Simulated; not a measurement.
# CaCo2P2 (I4/mmm): equation of state

An exercise on one series of results from a longer session: the logs are not shown, and one member is left open.

Program: an electronic-structure code. Level of theory: DFT PBE, scalar-relativistic, plane waves, PAW. These are calculated values, not measurements.

Spin polarisation is switched off on purpose; where the compound carries moments, volume, stiffness and gap are then not the real material's.

### The starting structure

Symmetry: I4/mmm, No. 139, tetragonal system. Conventional cell: a = 3.823 Å, b = 3.823 Å, c = 9.598 Å, α = 90.00°, β = 90.00°, γ = 90.00°. Ca (site symmetry 4/mmm) is surrounded by 8 P at 2.97 Å and 8 Co at 3.07 Å. Co (site symmetry -4m2) has 4 P at 2.24 Å as nearest neighbours. Around P (site symmetry 4mm) lie 4 Co at 2.24 Å and 1 P at 2.47 Å and 4 Ca at 2.97 Å.

As a file:

```
CELL_PARAMETERS angstrom
-1.91141 1.91141 4.79911
1.91141 -1.91141 4.79911
1.91141 1.91141 -4.79911
ATOMIC_POSITIONS crystal
Ca 0.00000 0.00000 0.00000
Co 0.25000 0.75000 0.50000
Co 0.75000 0.25000 0.50000
P 0.62880 0.62880 0.00000
P 0.37120 0.37120 0.00000
```

This cell comes from an earlier session at PBE: 14.027 Å³/atom at -0.02 GPa, on a 14×14×14 mesh.

Volume factors to run: 0.980, 1.020, 0.960, 1.040.

Set-up of the first run:

The input, input.yaml:

```yaml
crystal:
  lattice:
    - [-1.8985836736, 1.8985836736, 4.7669010843]
    - [1.8985836736, -1.8985836736, 4.7669010843]
    - [1.8985836736, 1.8985836736, -4.7669010843]
  atoms:
    - { symbol: Ca, position: [0.0, 0.0, 0.0] }
    - { symbol: Co, position: [0.25, 0.75, 0.5] }
    - { symbol: Co, position: [0.75, 0.25, 0.5] }
    - { symbol: P, position: [0.6287964129, 0.6287964129, 0.0] }
    - { symbol: P, position: [0.3712035871, 0.3712035871, 0.0] }
basis:
  ecutwfc: 420
  ecutrho_ratio: 4
kpoints:
  mp_grid: { grid: [14, 14, 14] }
hamiltonian:
  xc: pbe
scf:
  occupations: { method: gaussian, width: 0.05 }
output:
  forces: true
  stress: true
  eigenvalues: true
relax:
  f_tol: 0.01
  max_steps: 40
  cell: { stress_tol: 0.1, fix: [volume] }
```

Command:

```
$ dft run input.yaml --threads 1 --pin off --max-ram 2560MiB --backend cpu --events-out ev --progress --plain --runs-dir out
```

Among the steps run: Scaling the volume by 0.980; At 1.020 of the relaxed volume; At 0.960 of the relaxed volume; Scaling the volume by 1.040.

One of the session's tables, all rows but one given; the rest of the session is left out.

It belongs to the step «The fit». 

| volume (Å³/atom) | energy (meV/atom) | pressure (GPa) |
| --- | --- | --- |
| 13.466 | 7.67 | 4.85 |
| 13.746 | 1.66 | 2.15 |
| 14.027 | 0.00 | -0.02 |
| 14.307 | ? | ? |
| 14.588 | 5.54 | -2.51 |

**Question.** Estimate the row for volume (Å³/atom) = 14.307.

Worked estimate for «energy (meV/atom)». A straight line through the neighbours (14.027, 0.00) and (14.588, 5.54) gives 0.00 + (5.54 − 0.00) × (14.307 − 14.027) / (14.588 − 14.027) = 2.77; a parabola fitted to 3 rows on both sides gives 1.29.

The run gave: energy (meV/atom): 1.67; pressure (GPa): -1.64. In «energy (meV/atom)» the line misses by +1.10 and the parabola by -0.38.

Run times: 5 of the runs behind this (inputs of 5 atoms) took 44 to 90 s of wall time each (median 52 s), on one thread of AMD EPYC 9R45 (Zen 5). The hosts were shared, and the program was a development build.
